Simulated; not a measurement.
# Varying the input for KF

All trials start from this input:

```yaml
crystal:
  lattice:
    - [0.0, 2.654413405, 2.654413405]
    - [2.654413405, 0.0, 2.654413405]
    - [2.654413405, 2.654413405, 0.0]
  atoms:
    - { symbol: K, position: [0.0, 0.0, 0.0] }
    - { symbol: F, position: [0.5, 0.5, 0.5] }
basis:
  ecutwfc: 420
kpoints:
  mp_grid: { grid: [8, 8, 8] }
hamiltonian:
  xc: pbe
scf:
  occupations: { method: gaussian, width: 0.1 }
output:
  forces: true
  stress: true
  eigenvalues: true
```

Command:

```bash
dft run input.yaml --threads 1 --pin off --max-ram 2048MiB --backend cpu --events-out ev --progress --plain --runs-dir out
```

The run converges in 7 SCF iterations on 29 irreducible k-points: pressure 2.11 GPa, gap on the sampled k-points 6.29 eV. It ran for 1.8 s on 1 thread of Arm Neoverse N1, on a shared host, peak memory 0.32 GiB.

The inputs are trials, many of them unsound on purpose. Their numbers show the effect of the settings and aren't properties of the material. Each trial's input is given as a difference from the reference's; energies are extrapolated to zero smearing where there is one, and pressure is positive in compression.

Question: Trial 1:

```diff
 kpoints:
-  mp_grid: { grid: [8, 8, 8] }
+  mp_grid: { grid: [2, 2, 2] }
 scf:
+  convergence: { dr2_threshold: "1e-5 eV" }
+relax:
+  adjacent_minimum: "off"
+  f_tol: 0.04
+  max_steps: 10
+  cell: { p_target: 5 }
```

How does this run end?

Answer: The relaxation ends after 7 steps and 24 SCF iterations, 24.5 meV per atom in free energy above its start (under a target pressure the enthalpy is what falls), at 17.57 Å³/atom: energy 35.7 meV per atom above the reference, pressure 5.01 GPa, gap on the sampled k-points 6.61 eV. It took 4 s. It warns that the SCF threshold is loose for the forces; that the SCF threshold is loose for the stress.

Question: Trial 2 (volume scaled):

```diff
 crystal:
   lattice:
-    - [0.0, 2.654413405, 2.654413405]
-    - [2.654413405, 0.0, 2.654413405]
-    - [2.654413405, 2.654413405, 0.0]
+    - [0.0, 2.4234279598, 2.4234279598]
+    - [2.4234279598, 0.0, 2.4234279598]
+    - [2.4234279598, 2.4234279598, 0.0]
 basis:
-  ecutwfc: 420
+  ecutwfc: "14 Ha"
 scf:
+  n_extra_bands: 3
```

What happens?

Answer: The run converges in 6 SCF iterations on 29 irreducible k-points: energy 288 meV per atom above the reference, pressure 22.00 GPa, gap on the sampled k-points 7.91 eV. It took 1.2 s. It warns that the cutoff lies under the recommended one, 420 eV for these potentials.

Question: Trial 3 (atoms moved):

```diff
 crystal:
   atoms:
-    - { symbol: K, position: [0.0, 0.0, 0.0] }
-    - { symbol: F, position: [0.5, 0.5, 0.5] }
+    - { symbol: K, position: [-0.0002319043, 0.0114899055, -0.0116217454] }
+    - { symbol: F, position: [0.4911146485, 0.5043320635, 0.5008946302] }
 kpoints:
-  mp_grid: { grid: [8, 8, 8] }
+  mp_grid: { grid: [2, 2, 2], shift: [0.18, 0.58, 0.24] }
 output:
+  dos: { projected: true }
```

What does the program give?

Answer: The run converges in 7 SCF iterations on 8 irreducible k-points: energy 1.76 meV per atom below the reference, pressure 2.09 GPa, largest force 0.081 eV/Å, gap on the sampled k-points 7.80 eV. It took 1.6 s.

Question: Trial 4:

```diff
 crystal:
   atoms:
-    - { symbol: F, position: [0.5, 0.5, 0.5] }
+    - { symbol: F, position: [0.5, 0.5, 0.5], spin: 5.0 }
 scf:
+  lower_state_search: "off"
+  eigensolver: { real_solve: false }
+  max_iter: 54
 output:
+  populations: true
+magnetization:
+  spin_polarized: true
+  initial_magnetization: 6.5
+  spin_locking: { lock_magnetization: hard }
```

What happens?

Answer: The run converges in 15 SCF iterations on 29 irreducible k-points: energy 22.65 eV per atom above the reference, pressure 25.25 GPa, cell moment 6.50 μB. It took 13 s. It warns that the SCF threshold is loose for the stress.

Question: Trial 5 (atoms moved):

```diff
 crystal:
   atoms:
-    - { symbol: K, position: [0.0, 0.0, 0.0] }
-    - { symbol: F, position: [0.5, 0.5, 0.5] }
+    - { symbol: K, position: [-0.0260471355, -0.0233147155, 0.0273120649] }
+    - { symbol: F, position: [0.5188672484, 0.4198700296, 0.5389361304] }
 basis:
+  ecutrho_ratio: 8
 kpoints:
-  mp_grid: { grid: [8, 8, 8] }
+  mp_grid: { grid: [4, 4, 4], shift: [0.25, 0.25, 0.25] }
 hamiltonian:
-  xc: pbe
+  xc: pbesol
 scf:
-  occupations: { method: gaussian, width: 0.1 }
+  occupations: { method: fixed }
+  convergence: { dr2_threshold: "1e-9 eV" }
+  self_checks: high
```

What happens?

Answer: The run converges in 8 SCF iterations on 64 irreducible k-points: pressure 0.53 GPa, largest force 0.308 eV/Å, gap on the sampled k-points 6.28 eV. It took 7.4 s. It warns that the SCF threshold is loose for the stress.

Question: Trial 6 (volume scaled):

```diff
 crystal:
   lattice:
-    - [0.0, 2.654413405, 2.654413405]
-    - [2.654413405, 0.0, 2.654413405]
-    - [2.654413405, 2.654413405, 0.0]
+    - [0.0, 2.9974783796, 2.9974783796]
+    - [2.9974783796, 0.0, 2.9974783796]
+    - [2.9974783796, 2.9974783796, 0.0]
 kpoints:
-  mp_grid: { grid: [8, 8, 8] }
+  mp_grid: { grid: [6, 1, 2] }
 hamiltonian:
-  xc: pbe
+  xc: hse06
 scf:
+  lower_state_search: "off"
+  algorithm: direct_min
+  max_iter: 93
```

What happens?

Answer: The program refuses the input:

```text
Error: scf.algorithm: direct_min / scf.convergence.dm_fallback with hamiltonian.xc: <hybrid> without scf.eigensolver.kind.support_functions — direct minimisation on plane waves has no term of exact exchange; use an LDA or a GGA, or take scf.algorithm: direct_min and scf.convergence.dm_fallback out of the deck
```

Next try, with these keys changed back:

```diff
 scf:
-  algorithm: direct_min
```

The run converges in 12 SCF iterations on 8 irreducible k-points: pressure -3.98 GPa, gap on the sampled k-points 6.48 eV. It took 14 s. It warns that the threshold of exact exchange is loose for the stress; that the SCF threshold is loose for the stress; that the mesh lowers the symmetry.

Question: Trial 7:

```diff
 hamiltonian:
-  xc: pbe
+  xc: lda
 scf:
-  occupations: { method: gaussian, width: 0.1 }
+  occupations: { method: cold, width: "0.01 Ry" }
 output:
+  bader: true
```

What happens?

Answer: The run converges in 6 SCF iterations on 29 irreducible k-points: pressure -2.98 GPa, gap on the sampled k-points 5.91 eV. It took 10 s.

Question: Trial 8:

```diff
 kpoints:
-  mp_grid: { grid: [8, 8, 8] }
+  mp_grid: { grid: [2, 2, 2], shift: [0.5, 0.5, 0.5] }
 hamiltonian:
+  functional: pbe
 scf:
+  max_iter: 88
 output:
+  optics: { e_range: [0, 10], sigma: 0.2 }
+magnetization:
+  spin_polarized: true
+  initial_magnetization: 2.0
```

How does this run end?

Answer: The program refuses the input:

```text
Error: YAML parse error: error: line 15 column 3: unknown field `functional`, expected one of xc, dispersion, noncollinear_xc, pseudopotentials, hubbard, deformation_potential_offset, integrals
```

Next try, without the unknown key:

```diff
 hamiltonian:
-  functional: pbe
```

The run converges in 15 SCF iterations on 2 irreducible k-points: energy 5.78 meV per atom below the reference, pressure 1.94 GPa, gap on the sampled k-points 8.01 eV, cell moment 0.00 μB. It took 8.7 s. It warns that the starting moments were lost; that the mesh lowers the symmetry.